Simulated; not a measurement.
BeI2 (started from an entry of an open crystallographic database), relaxed with r2SCAN+rVV10. It is orthorhombic, Ibam (No. 72); a = 5.991 Å, b = 11.329 Å, c = 6.004 Å in the conventional setting, 33.96 Å³ an atom. Be has 4 I at 2.42 Å; I has 2 Be at 2.42 Å.

```xyz
6
Lattice="-2.9953 5.6646 3.0021 2.9953 -5.6646 3.0021 2.9953 5.6646 -3.0021" Properties=species:S:1:pos:R:3 pbc="T T T"
Be    0.0000    0.0000    1.5010
Be    0.0000    0.0000    4.5031
I     1.3415    1.3437    0.0000
I     1.6538    4.3209    3.0021
I     1.3415   -1.3437    3.0021
I     1.6538    7.0083    0.0000
```

5 runs of the program on this cell differ in the functional (and in the settings that go with it). Levels are in eV from each run's valence top; v1 is the last filled band, c1 the first empty one.

Run A, mean stress +0.4 GPa (compression positive):

| point | v5 | v3 | v1 | c1 | c2 | c3 |
| --- | --- | --- | --- | --- | --- | --- |
| Γ | -2.00 | -0.28 | 0.00 | 4.99 | 5.68 | 5.80 |
| X | -1.71 | -0.71 | -0.38 | 4.80 | 5.26 | 5.70 |
| F₀ | -1.83 | -0.82 | -0.05 | 5.48 | 5.69 | 6.55 |

Run B, mean stress +0.9 GPa (compression positive):

| point | v5 | v3 | v1 | c1 | c2 | c3 |
| --- | --- | --- | --- | --- | --- | --- |
| Γ | -1.82 | -0.30 | -0.01 | 4.07 | 4.67 | 4.75 |
| X | -1.62 | -0.71 | -0.32 | 3.83 | 4.33 | 4.76 |
| F₀ | -1.71 | -0.82 | -0.02 | 4.46 | 4.71 | 5.53 |

Run C, mean stress +0.6 GPa (compression positive):

| point | v5 | v3 | v1 | c1 | c2 | c3 |
| --- | --- | --- | --- | --- | --- | --- |
| Γ | -1.87 | -0.31 | -0.02 | 4.51 | 5.12 | 5.45 |
| X | -1.65 | -0.73 | -0.33 | 4.26 | 4.79 | 5.21 |
| F₀ | -1.74 | -0.84 | -0.02 | 4.93 | 5.23 | 6.07 |

Run D, mean stress +0.3 GPa (compression positive):

| point | v5 | v3 | v1 | c1 | c2 | c3 |
| --- | --- | --- | --- | --- | --- | --- |
| Γ | -2.04 | -0.28 | 0.00 | 5.74 | 6.46 | 6.54 |
| X | -1.75 | -0.73 | -0.40 | 5.58 | 6.02 | 6.45 |
| F₀ | -1.87 | -0.84 | -0.07 | 6.27 | 6.46 | 7.33 |

Run E, mean stress -1.4 GPa (compression positive):

| point | v5 | v3 | v1 | c1 | c2 | c3 |
| --- | --- | --- | --- | --- | --- | --- |
| Γ | -1.86 | -0.31 | -0.01 | 3.88 | 4.44 | 4.60 |
| X | -1.63 | -0.73 | -0.33 | 3.78 | 4.14 | 4.55 |
| F₀ | -1.74 | -0.84 | -0.02 | 4.41 | 4.54 | 5.38 |

Question: Match the runs to LDA, PBE, r2SCAN, HSE06, DDH-PBE0.

Answer: A is HSE06, B is PBE, C is r2SCAN, D is DDH-PBE0, E is LDA. In order of the gap: LDA 3.74, PBE 3.81, r2SCAN 4.25, HSE06 4.78, DDH-PBE0 5.55 eV.

(Simulation; spin polarisation is off.)

Spin-orbit coupling is left out, which matters wherever the heavy atoms make up the band edges.

The program warns that its thresholds are loose for a hybrid's stress.

Run times: 8 timed runs behind this (inputs of 6 atoms; 1 unconverged or failed) lasted 13 s to 6.3 min of wall time each (median 72 s), on 2 threads of AMD EPYC 7R13 (Zen 3), plus one NVIDIA H100 GPU for 2 of the runs. Of these: LDA single point, 13 s on 2 threads; PBE band structure, 18 s on 2 threads; r2SCAN single point, 27 s on 2 threads; HSE06 single point, 1.7 min on one NVIDIA H100 GPU, with 2 threads; r2SCAN+rVV10 relaxation, 2.3 min on 2 threads. Launch command of the longest: `dft run input.yaml --threads 2 --pin off --max-ram 29491MiB --backend cpu --events-out ev --progress --plain --runs-dir out`. The times give a sense of scale, and aren't a controlled comparison. The hosts were shared with other jobs. The program was a development build.
